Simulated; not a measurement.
# Two runs on ZrRh

The cell is COD entry 1523579, as deposited and not checked against the literature; nothing was relaxed. The listed cell was then made from it by scaling, straining or moving an atom.

First run: DFT, PBE, all-electron LAPW, scalar-relativistic.

Command: `dft run input.yaml --threads 1 --pin off --max-ram 2048MiB --backend cpu --events-out ev --progress --plain --runs-dir out` The run took 41 s on 1 thread of Arm Neoverse V1, with other jobs on the host, peak memory 0.53 GiB.

```yaml
crystal:
  lattice:
    - [3.2466599717, 0.0, 0.0]
    - [0.0, 3.2466599717, 0.0]
    - [0.0, 0.0, 3.39385]
  atoms:
    - { symbol: Zr, position: [0.5, 0.5, 0.5] }
    - { symbol: Rh, position: [0.0, 0.0, 0.0] }
kpoints:
  mp_grid: { grid: [11, 11, 11] }
scf:
  occupations: { method: fermi_dirac, width: 0.05 }
hamiltonian:
  xc: pbe
  pseudopotentials: { kind: all_electron, lapw: { basis_error: 0.001 } }
output:
  forces: true
  stress: true
  eigenvalues: true
```

Result: converged; pressure -0.11 GPa; 12 SCF iterations.

Spin polarisation is left out, and whether a magnetic state lies lower isn't shown here.

A second input differs as follows:

```diff
@@ -11,4 +11,6 @@
 scf:
   occupations: { method: fermi_dirac, width: 0.05 }
+  convergence: { dr2_threshold: 1.0e-16 }
+  max_iter: 60
 hamiltonian:
   xc: pbe
```

Task: Does the change harm the result?

Result: Not here: the run converged; energy at zero smearing 0.0 meV/atom from the first run; pressure -0.11 GPa; 21 SCF iterations, so the odd setting did no harm in this case.
